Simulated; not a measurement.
Hf2CN under changes of volume

One of the cells (11.972 Å³/atom); the others are scaled copies at fixed shape and fractional positions:

```
Hf N C
1.0
     1.61768    0.93397    5.28269
    -1.61768    0.93397    5.28269
     0.00000   -1.86793    5.28269
Hf N C
2 1 1
Direct
  0.25136 0.25136 0.25136
  0.74864 0.74864 0.74864
  0.50000 0.50000 0.50000
  0.00000 0.00000 0.00000
```

The cell comes from a database or a generator and needn't be the stable form of this composition.

- Program: an electronic-structure code
- Functional: PBE
- Potentials or basis: built-in PAW
- Cutoff: 420 eV (not typed: the program's choice for these potentials)
- k mesh: 10 × 10 × 10
- Occupations: fermi-dirac, width 0.05 eV
- Spin: no spin polarisation

```tsv
volume (Å³/atom)	energy over the lowest point (meV/atom)	pressure (GPa)	largest force (eV/Å)
11.254	?	?	?
11.493	34.76	16.7	0.210
11.733	14.56	10.5	0.138
11.972	3.24	4.8	0.070
12.212	0.00	-0.3	0.006
12.451	4.02	-5.0	0.054
12.690	14.63	-9.1	0.111
```

Question: What does the run at 11.254 Å³/atom give?

Answer: Energy over the lowest point 64.87 meV/atom; pressure 23.7 GPa; largest force 0.286 eV/Å.

Worked out: A Birch-Murnaghan fit of order 3 (a polynomial in V^(-2/3)) to the other rows has its minimum at 12.20 Å³/atom with B0 = V·E''(V) = 250 GPa and B' = 4.0 at fixed shape and positions, which overstates the stiffness. It gives 64.68 meV/atom at 11.254 Å³/atom, against the run's 64.87, and -dE/dV = 23.5 GPa, against 23.7.

Energies are extrapolated to zero smearing.

Cost: 7 timed runs behind this (PBE single point; inputs of 4 atoms) took 4.8 to 7.6 s of wall time each (median 5.7 s), on 2 threads of Arm Neoverse V1. Launch command: `dft run input.yaml --threads 2 --pin off --max-ram 5120MiB --backend cpu --events-out ev --progress --plain --runs-dir out`. The hosts were shared, so the times are rough. The program was a development build.
